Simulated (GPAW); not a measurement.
Runs of GPAW 26.7.0 on HfO2. The structure is cubic, space group Fm-3m (No. 225). The conventional cell has a = 5.115 Å, b = 5.115 Å, c = 5.115 Å, α = 90.00°, β = 90.00°, γ = 90.00°. Around Hf (site symmetry m-3m) lie 8 O at 2.21 Å. Around O (site symmetry -43m) lie 4 Hf at 2.21 Å. Measurements of this composition are mostly on another form, of space group No. 14.

| task | level | potentials or basis | spin | U | cell | k mesh | band path | band points | spin axis theta (degrees) | spin axis phi (degrees) | soc after scf | gap on the mesh (eV) | pressure (GPa) | V0 of scaled cells (Å³/atom) | relaxed volume (Å³/atom) | B0 (GPa) |
| --- | --- | --- | --- | --- | --- | --- | --- | --- | --- | --- | --- | --- | --- | --- | --- | --- |
| band structure | BP86 | PAW data sets generated in the run's folder for this functional, pw | SOC, no magnetisation | - | as given | 7 × 7 × 7 | GXWKGLUWLK,UX | 60 | 90 | 0 | second variation | 3.85 | -3.6 | - | - | - |
| relaxation of cell and atoms | revPBE+D3(BJ) | the program's PAW data sets (release 1.2.1) made for this functional, pw | off | - | relaxed to 20 GPa | 9 × 9 × 9 | - | - | - | - | - | 4.11 | 20.1 | - | - | - |
| relaxation of cell and atoms | RPBE+D4 | the program's PAW data sets (release 1.2.1) made for this functional, pw | off | - | relaxed to 1 GPa | 9 × 9 × 9 | - | - | - | - | - | 3.97 | 0.3 | - | - | - |
| equation of state | PBEsol | PAW data sets generated in the run's folder for this functional, pw | off | - | as given | 7 × 7 × 7 | - | - | - | - | - | - | - | (b) | - | 271 |
| relaxation of cell and atoms | RPBE+D3(BJ) | the program's PAW data sets (release 1.2.1) made for this functional, pw | off | - | relaxed | 9 × 9 × 9 | - | - | - | - | - | 4.10 | -0.1 | - | 10.35 | - |
| equation of state | LDA+U | the program's PAW data sets (release 1.2.1) made for this functional, pw | off | Hf d U = 8 eV | as given | 7 × 7 × 7 | - | - | - | - | - | - | - | 11.40 | - | 247 |
| equation of state | revPBE+D3 | the program's PAW data sets (release 1.2.1) made for this functional, pw | off | - | as given | 7 × 7 × 7 | - | - | - | - | - | - | - | 10.95 | - | 251 |
| relaxation of cell and atoms | PBEsol+D4 | PAW data sets generated in the run's folder for this functional, pw | off | - | relaxed | 9 × 9 × 9 | - | - | - | - | - | (a) | 0.6 | - | - | - |
| relaxation of cell and atoms | PBEsol+D3(BJ) | PAW data sets generated in the run's folder for this functional, pw | off | - | relaxed | 9 × 9 × 9 | - | - | - | - | - | 3.85 | 0.0 | - | 10.56 | - |
| equation of state | BLYP+D3 | PAW data sets generated in the run's folder for this functional, pw | off | - | as given | 7 × 7 × 7 | - | - | - | - | - | - | - | 10.95 | - | 251 |

Alike in all rows: cutoff (eV) 800; smearing fermi-dirac 0.05 eV.

**Question.** Fill in the values left out.

**Answer.** (a) 3.84; (b) 10.70.

Caveats: the real-space grid changes only in steps as the cell moves (some runs); spin-orbit coupling is left out, which moves the levels of the heavy elements (some runs); an odd mesh through Γ misses points on the zone boundary, where band edges often lie (some runs); spin-orbit coupling was added after a scalar SCF, so levels and gaps hold it while energy, forces, pressure and moments don't (some runs); this program's spin-orbit splittings come out too wide for heavy elements (some runs); the mesh misses the band edges, which the band path finds closer together (some runs).

A k mesh can miss the band edges, and rows without SOC leave out spin-orbit coupling on Hf.

Runs at the PBE level aren't shown here.

Cost: 10 timed runs behind this (inputs of 3 atoms) took 56 s to 2.3 min of wall time each (median 2 min), on one thread of Arm Neoverse V1 or Intel Xeon Platinum 8488C (Sapphire Rapids). Among them: BP86 band structure, 56 s; PBEsol+D3(BJ) cell relaxation, 71 s; BLYP+D3 equation of state, 1.9 min; revPBE+D3(BJ) cell relaxation, 2 min; PBEsol equation of state, 2.3 min; LDA+U equation of state, 2.3 min. The times give a sense of scale, and aren't a controlled comparison. The hosts were shared with other jobs, which can slow a run.
